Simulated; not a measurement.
Nb$_{4}$Rh$_{2}$C: do energies and stresses tell the same story?

Method: DFT PBE, scalar-relativistic, plane waves, PAW.

Settings: cutoff 420 eV, Γ-centred mesh 6×6×6 on the computed 28-atom cell, Gaussian smearing of 0.10 eV; no spin polarisation.

Relaxed cell: Fd-3m, a = 11.966 Å, b = 11.966 Å, c = 11.966 Å, α = 90.00°, β = 90.00°, γ = 90.00°, 28 atoms in the primitive cell. Whether it is the stable form of this composition wasn't checked.

Energies at zero smearing and pressures from the stress tensor, at volumes with shape and atoms relaxed:
```json
{"V (Å³/atom)": "13.463", "E − E(first) (meV/atom)": "0.00", "P (GPa)": "37.76"}
{"V (Å³/atom)": "13.922", "E − E(first) (meV/atom)": "-90.82", "P (GPa)": "25.98"}
{"V (Å³/atom)": "14.381", "E − E(first) (meV/atom)": "-150.38", "P (GPa)": "15.92"}
{"V (Å³/atom)": "14.840", "E − E(first) (meV/atom)": "-183.24", "P (GPa)": "7.32"}
{"V (Å³/atom)": "15.299", "E − E(first) (meV/atom)": "-193.33", "P (GPa)": "0.00"}
{"V (Å³/atom)": "15.758", "E − E(first) (meV/atom)": "-184.03", "P (GPa)": "-6.24"}
{"V (Å³/atom)": "16.217", "E − E(first) (meV/atom)": "-158.27", "P (GPa)": "-11.52"}
{"V (Å³/atom)": "16.829", "E − E(first) (meV/atom)": "-102.69", "P (GPa)": "-17.31"}
```

**Question.** Check P = −dE/dV between neighbouring volumes, and get the bulk modulus from the pressures alone.

**Answer.** With 1 eV/Å³ = 160.2 GPa:
| middle V (Å³/atom) | −ΔE/ΔV (GPa) | mean P (GPa) |
| --- | --- | --- |
| 13.692 | 31.702 | 31.872 |
| 14.151 | 20.794 | 20.951 |
| 14.610 | 11.472 | 11.618 |
| 15.069 | 3.519 | 3.658 |
| 15.528 | -3.247 | -3.121 |
| 15.987 | -8.990 | -8.878 |
| 16.523 | -14.552 | -14.412 |

The two differ by 0.17 GPa at most. The mean of two end pressures misses the average over a step by about ΔV² P″/12, up to 0.15 GPa here; with that taken off 0.04 GPa remains. The stress is the derivative of the free energy, not of the energy at zero smearing, and with free energies 0.01 GPa remains. Around V = 15.299 Å³/atom, the two neighbours give B = −V ΔP/ΔV = 15.299 × 13.56 / 0.918 = 226.0 GPa, against B0 = 224.4 GPa from the Birch–Murnaghan fit of the energies.

Cost: 9 runs of about 75 core-minutes in all, on Arm Neoverse V1 (shared hosts).